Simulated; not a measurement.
Runs of the program on CuO (Tenorite). The structure is monoclinic, space group C2/c (No. 15). Conventional cell: a = 4.684 Å, b = 3.423 Å, c = 5.129 Å, α = 90.00°, β = 99.54°, γ = 90.00°. Cu (site symmetry -1) is surrounded by 4 O at 1.95 to 1.96 Å. O (site symmetry 2) has 4 Cu at 1.95 to 1.96 Å as nearest neighbours.

```csv
task,level,potentials or basis,cell,k mesh,cutoff (eV),points for each segment of the path,gap on the mesh (eV),pressure (GPa),V0 of scaled cells (Å³/atom),B0 (GPa),largest force (eV/Å)
equation of state,PBE+D3(BJ),built-in PAW,as given,10 × 10 × 5,420,-,-,-,(a),173,-
equation of state,rPW86-PBE+rVV10,built-in PAW,as given,10 × 10 × 5,420,-,-,-,(c),163,-
phonons,PBEsol,built-in PAW,as given,8 × 8 × 5,420,-,none,-,-,-,-
equation of state,r2SCAN+D4,built-in PAW,as given,10 × 10 × 5,500,-,-,-,9.98,192,-
band structure,PBE,SPMS NC,as given,10 × 10 × 5,1034,14,none,(b),-,-,0.26
relaxation of cell and atoms,revPBE+D3(BJ),built-in PAW,relaxed,10 × 10 × 5,420,-,none,0.0,-,-,-
single point,PBE,built-in PAW,as given,7 × 7 × 4,420,-,none,5.8,-,-,0.28
equation of state,PBE,built-in PAW polarizable,as given,10 × 10 × 5,420,-,-,-,10.47,162,-
```

Alike in all rows: no spin polarisation; smearing fermi-dirac 0.05 eV.

Task: Estimate the missing entries.

Result: (a) 10.20; (b) 6.1; (c) 10.59.

Caveats: the run has no spin polarisation; the cell was scaled at fixed shape and fractional positions, which overstates the stiffness of a crystal with free parameters, most of all of layers and chains (some runs); semilocal functionals often make such compounds metallic where correlation or magnetic order opens a gap, which also shifts bond lengths (some runs); the PAW data sets come from PBE, with cores solved anew for the run's functional, which leaves a small shift of forces and pressure (some runs); the potentials were made for another functional, which shifts forces and pressure (some runs); the PAW data sets were made with another functional, which shifts forces and pressure a little (some runs); the plane-wave basis is chosen anew once the cell has moved, so the energies of steps on either side of that aren't comparable (some runs).

A gap of «none» marks a metal or a gap under the smearing width.

Timing: 8 timed runs behind this needed 2.1 s to 2.1 min of wall time each (median 38 s), on 2 threads of Intel Xeon Platinum 8259CL (Skylake/Cascade Lake). For example: PBE single point (4 atoms), 2.1 s; PBE band structure (4 atoms), 26 s; PBE equation of state (4 atoms), 34 s; PBEsol phonon run, 71 s; r2SCAN+D4 equation of state (4 atoms), 91 s; revPBE+D3(BJ) cell relaxation (4 atoms), 2.1 min. Launch command of the longest: `dft run input.yaml --threads 2 --pin off --max-ram 5120MiB --backend cpu --events-out ev --progress --plain --runs-dir out`. Each time covers all that its run computed. The hosts were shared, so the times are rough. The program was a development build.
